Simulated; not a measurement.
## Charge transition levels of the Nb on the W site in WS2, term by term

Method: DFT PBE, scalar-relativistic, plane waves, PAW. Run with 420 eV cutoff, 2×2×2 k-mesh, shifted by half a step, Gaussian smearing of 0.01 eV, collinear spin in charge 0 alone.

Host crystal, relaxed:

```
CELL_PARAMETERS angstrom
1.59387 0.92022 7.47445
-1.59387 0.92022 7.47445
0.00000 -1.84045 7.47445
ATOMIC_POSITIONS crystal
W 0.00068 0.00068 0.00068
S 0.40407 0.40407 0.40407
S 0.26395 0.26395 0.26395
```

The Nb on the W site was set at (0.001, 0.001, 0.001) of the host cell, in a supercell of 48 sites (1052 Å³), relaxed at fixed cell in each charge q. The host's Kohn–Sham gap is 1.64 eV and its static dielectric constant 8.8 (mean). For each charge: the supercell's free energy over the neutral one with q electrons exchanged at the valence band top, F(q) − F(0) + qE_v; the image-charge term; and the term that aligns the potential far from the defect with the host's.

Spin-orbit coupling is left out, which matters for the bands and energies of heavy elements.

| q | F(q) − F(0) + qE_v (eV) | image charge (eV) | alignment (eV) |
| --- | --- | --- | --- |
| +1 | 0.216 | 0.266 | -0.134 |
| 0 | 0.000 | 0.000 | 0.000 |
| -1 | -0.133 | 0.266 | -0.004 |

Add the terms and find the levels between neighbouring charges, ε(q/q′) = [A(q′) − A(q)]/(q − q′), with and without the two corrections.

A(q): 0.347 eV for +1, 0.000 eV for 0, 0.128 eV for -1.
```
 level corrected (eV over E_v) uncorrected (eV)
(+1/0)                    -0.35             -0.22
(0/-1)                     0.13             -0.13
```

As a check, a point charge in a simple cubic cell of this volume has q²αe²/(2εL) = 0.228 q² eV (e² = 14.40 eV Å, α = 2.837, L = 10.17 Å); the shape of the real cell and the anisotropy of ε can change it somewhat. The term grows as q², so it pushes donor levels down and acceptor levels up.

Which of these charges is lowest with the Fermi level at the valence band top, at mid-gap and at the conduction band bottom?

The line A(q) + qE_F that lies lowest gives the charge: 0 at E_F = 0.00 eV, -1 at E_F = 0.82 eV, -1 at E_F = 1.64 eV. (+1/0) falls outside this Kohn–Sham gap, so the change of charge isn't reached within it; the real gap is usually wider and may hold a localised level, while a level that comes from a carrier in the host's bands only marks the band edge and moves with it. In charge +1 the extra carrier may sit in the host's bands, sampled away from their edge; a term of -0.34 eV would put the level beside it at that edge (it also undoes corrections that don't apply to a spread carrier) and isn't included above. Charges beyond those computed could lie lower near the band edges.

The neutral defect forms at -0.51 eV with atoms taken from and returned to the elements. What are the formation energies at those three Fermi levels, and what share of sites would hold the defect at 1200 K with E_F at mid-gap, if the host still stood at that temperature?

E_f = E_f(0) + A(q) + qE_F = -0.51, -1.20, -2.01 eV. With E_f this low the dilute formula fails: the defect would form in large numbers and pin the Fermi level, or these chemical potentials lie outside the host's range of stability. Both elements stand at their elemental potentials, a limit that the host or competing compounds often put out of reach. The small cell and the narrow Kohn–Sham gap leave errors of tenths of an eV or more.

Run times: 7 of the runs behind this took 3.5 s to 7.6 min of wall time each (median 25 s), on 1 to 10 threads of various Arm Neoverse and Intel Xeon processors (where recorded). Of these: PBE single point, 14 s on 4 threads; PBE relaxation (3 runs), 1.8 to 7.6 min each on 4 threads. Launch command of the longest: `dft run input.yaml --threads 4 --pin off --max-ram 6144MiB --backend cpu --events-out ev --progress --plain --runs-dir out`. Each time covers all that its run computed. Some machines were shared, so the times are rough. The program was a development build.
